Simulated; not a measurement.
Crystal: NaF (Villiaumite).

```
CELL_PARAMETERS angstrom
0.00000 2.32000 2.32000
2.32000 0.00000 2.32000
2.32000 2.32000 0.00000
ATOMIC_POSITIONS crystal
Na 0.00000 0.00000 0.00000
F 0.50000 0.50000 0.50000
```

Program: an electronic-structure code. Alike in all runs: no spin polarisation; cell as given.

Q: Order these runs on this cell by their band gap on the k mesh, lowest first.
A. level HSE06; potentials or basis all-electron PAW datasets made for the crystal; k mesh 8 × 8 × 8; cutoff (eV) 310; smearing fermi-dirac 0.05 eV
B. level PBEsol; potentials or basis all-electron LAPW, scalar-relativistic; k mesh 10 × 10 × 10; cutoff (eV) 262; smearing gaussian 0.05 eV; basis error allowed 0.001 eV/atom
C. level r2SCAN; potentials or basis all-electron LAPW, scalar-relativistic; k mesh 10 × 10 × 10; cutoff (eV) 261; smearing fermi-dirac 0.05 eV; basis error allowed 0.001 eV/atom
D. level PBE0; potentials or basis all-electron PAW datasets made for the crystal; k mesh 8 × 8 × 8; cutoff (eV) 310; smearing fermi-dirac 0.05 eV
E. level LDA; potentials or basis all-electron LAPW, scalar-relativistic; k mesh 10 × 10 × 10; cutoff (eV) 262; smearing fermi-dirac 0.05 eV; basis error allowed 0.001 eV/atom

A: E (5.94 eV), B (6.15 eV), C (7.11 eV), A (8.45 eV), D (9.22 eV).

A k mesh can miss the band edges.

Not every run made on this cell is shown here.

Wall times with 2 atoms in the input: PBEsol single point, 4.1 s; LDA band structure, 6.5 s; r2SCAN band structure, 7.9 s; PBE0 single point, 3.9 min; HSE06 single point, 3.9 min. They ran on one thread of Arm Neoverse V1 or Intel Xeon Platinum 8259CL (Skylake/Cascade Lake). Each time covers all that its run computed. The hosts were shared, and the program was a development build.
